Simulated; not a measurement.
## Relaxing Sn₂S₃

Level of theory: DFT PBE, scalar-relativistic, plane waves, PAW. Cutoff 420 eV, Γ-centred k mesh, Gaussian smearing, no spin polarisation in the final step.

The start is a database structure of Sn₂S₃, space group Pnma (No. 62).

```xyz
20
Lattice="9.1178 0.0000 0.0000 0.0000 3.7635 0.0000 0.0000 0.0000 14.4737" Properties=species:S:1:pos:R:3 pbc="T T T"
Sn    3.1076    2.8226    7.9747
Sn    6.0102    0.9409    6.4990
Sn    7.6665    2.8226   13.7358
Sn    1.4513    0.9409    0.7379
Sn    8.8439    2.8226    4.8564
Sn    0.2739    0.9409    9.6172
Sn    4.2850    2.8226    2.3804
Sn    4.8328    0.9409   12.0933
S     4.3691    2.8226    5.7318
S     4.7487    0.9409    8.7419
S     8.9280    2.8226    1.5050
S     0.1898    0.9409   12.9686
S     7.5933    2.8226    7.2621
S     1.5245    0.9409    7.2116
S     3.0344    2.8226   14.4484
S     6.0834    0.9409    0.0253
S     2.0032    2.8226   10.2405
S     7.1146    0.9409    4.2332
S     6.5621    2.8226   11.4700
S     2.5557    0.9409    3.0036
```

Steps on the 4×8×2 mesh (20 atoms). 4 of 6 steps are shown, and the free energy counts from the last. Trial steps that were taken back and renewals of the plane-wave basis can be among the rows.

| step | ΔF (meV/atom) | V (Å³/atom) | P (GPa) | largest force component (eV/Å) |
| --- | --- | --- | --- | --- |
| 1 | 4.2 | 24.83 | 1.79 | 0.219 |
| 2 | 2.1 | 26.16 | -1.01 | 0.145 |
| 3 | 0.3 | 25.62 | -0.11 | 0.034 |
| 6 | 0.0 | 25.57 | 0.01 | 0.009 |

A final relaxation ran on a 4×8×2 mesh. The relaxed crystal, Pnma (No. 62):

Space group Pnma (No. 62). a = 9.295 Å, b = 3.802 Å, c = 14.473 Å, α = 90.00°, β = 90.00°, γ = 90.00°
```json
{"atom": "Sn", "site": "4c", "symmetry": ".m.", "x": "0.3410", "y": "0.7500", "z": "0.5498"}
{"atom": "Sn", "site": "4c", "symmetry": ".m.", "x": "0.9663", "y": "0.7500", "z": "0.3368"}
{"atom": "S", "site": "4c", "symmetry": ".m.", "x": "0.4816", "y": "0.7500", "z": "0.3952"}
{"atom": "S", "site": "4c", "symmetry": ".m.", "x": "0.8308", "y": "0.7500", "z": "0.5044"}
{"atom": "S", "site": "4c", "symmetry": ".m.", "x": "0.2214", "y": "0.7500", "z": "0.7074"}
```

```yaml
Volume_per_atom: 25.57 Å³
Density: 4.33 g/cm³
Energy_over_the_elements: -0.410 eV/atom
Gap_on_the_4×8×2_mesh: 0.84 eV
```

The zero of energy is the elements' standard structures at the same level; no fitted shifts are applied.

The final run used a 4×8×2 mesh on its 20-atom cell and 0.02 eV smearing.

Symmetry constrained the relaxation, so the result can be a saddle point.

Cost: 2 runs of about 9.9 core-minutes in all, on Intel Xeon Platinum 8375C (Ice Lake) (shared hosts).